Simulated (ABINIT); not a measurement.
A run of ABINIT 10.8.3 (patched build):

File run.abi:

```
# Datasets
ndtset 2

# Pseudopotentials
pp_dirpath "./"
pseudos "Ni.GGA_PBE-dft_soft_1.xml, S.GGA_PBE-dft_soft_1.xml"

# Structure
acell 3*1.0 Angstrom
rprim
     3.4250000000     0.0000000000     0.0000000000
    -1.7125000000     2.9661370080     0.0000000000
     0.0000000000     0.0000000000     5.3400000000
ntypat 2
znucl 28 16
natom 4
typat 1 1 2 2
xred
            0.0            0.0            1/2
            0.0            0.0            0.0
            2/3            1/3            3/4
            1/3            2/3            1/4

# Plane-wave basis
ecut 14.0
pawecutdg 28.0
pawxcdev 0
pawovlp 30

# k points
ngkpt 8 8 4
nshiftk 1
shiftk 0.0 0.0 0.5

# Exchange and correlation
ixc -116133

# Bands and occupations
nband 34
occopt 3
tsmear 0.05 eV

# Spin
nsppol 2
spinat
     0.0000000000     0.0000000000     1.0000000000
     0.0000000000     0.0000000000     1.0000000000
     0.0000000000     0.0000000000     0.0000000000
     0.0000000000     0.0000000000     0.0000000000

# SCF cycle
nstep 80

# Output
prteig 0
prtebands 0
prtwf 0
prtden 0
prtpot 0

# Dataset 1: ground state
kptopt1 1
tolvrs1 1.0e-11
prtwf1 1
tolwfr1 1.0e-14
nbdbuf1 4
nline1 6

# Dataset 2: response at q = 0 to atomic displacements
rfphon2 1
rfatpol2 1 4
rfdir2 1 1 1
getwfk2 1
kptopt2 2
nqpt2 1
qpt2 0.0 0.0 0.0
tolvrs2 1.0e-8
```

Contents of mrgddb.in:

```
merged_DDB
NiS
2
runo_DS1_DDB
runo_DS2_DDB
```

The input anaddb.abi:

```
ddb_filepath "merged_DDB"
output_file "anaddb.abo"
outdata_prefix "ana"
asr 2
chneut 0
dipdip 0
dieflag 0
enunit 0
eivec 0
nph1l 1
qph1l 0.0 0.0 0.0 1.0
```

Potentials or basis: unnamed-code PAW PBE generated set soft_1, frozen core.

The run is started by

```sh
$ mpirun --bind-to none -np 4 abinit run.abi > log 2>&1
$ mrgddb < mrgddb.in > mrgddb.log 2>&1
$ anaddb anaddb.abi > anaddb.log 2>&1
```

Hardware: 4 MPI ranks on Intel(R) Xeon(R) Platinum 8375C CPU @ 2.90GHz (Ice Lake), on a shared host.

Question: Estimate the wall time of this run.

Answer: Run time: 18 min on 4 MPI ranks on Intel(R) Xeon(R) Platinum 8375C CPU @ 2.90GHz (Ice Lake), on a shared host, peak memory 3 GiB a rank. Counts: scf iterations 87, mpi ranks 4, k points 20, bands 34, plane waves 935.
